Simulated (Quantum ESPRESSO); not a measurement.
NdN:

```
Nd N
1.0
     0.00000    2.56600    2.56600
     2.56600    0.00000    2.56600
     2.56600    2.56600    0.00000
Nd N
1 1
Direct
  0.50000 0.50000 0.50000
  0.00000 0.00000 0.00000
```

Base run:

* Program: Quantum ESPRESSO 7.5
* Functional: PBEsol
* Potentials or basis: SSSP 1.3 efficiency PBE
* Cutoff: 816 eV
* Density cutoff: 6531 eV
* k mesh: 9 × 9 × 9
* Occupations: fermi-dirac, width 0.05 eV
* Spin: collinear spin, ferromagnetic start
* Starting moments: [3.0, 0.0] μB
* Hubbard terms: Nd f U = 2 eV

Its results: band gap on the k mesh none (metal or under the smearing width); pressure -4.7 GPa; net moment 3.00 μB per cell; site moments Nd +2.93; N -0.13 μB.

Task: After a change of settings the same cell gave: band gap on the k mesh none (metal or under the smearing width); pressure -2.0 GPa; net moment 2.99 μB per cell; site moments Nd +2.93; N -0.11 μB. Which change was it?
A. hubbard terms from Nd f U = 2 eV to none; hubbard projectors from atomic to ortho-atomic
B. hubbard terms from Nd f U = 2 eV to Nd f U = 3 eV
C. hubbard terms from Nd f U = 2 eV to Nd f U = 6 eV

Result: C.

Caveats: the potentials were made for another functional, which shifts forces and pressure; the magnetic or orbital state may not be the lowest; spin-orbit coupling is left out, which moves the levels of the heavy elements.

Wall time of the runs with 2 atoms in the input: PBEsol single point, 1.7 min; PBEsol+U single point (7 runs), 79 s to 2.5 min each. They ran on one thread of Intel Xeon 6975P-C (Granite Rapids). Launch command of the longest: `OMP_NUM_THREADS=1 pw.x -in pw.in > pw.out`. This isn't a like-for-like benchmark. The hosts were shared with other jobs.
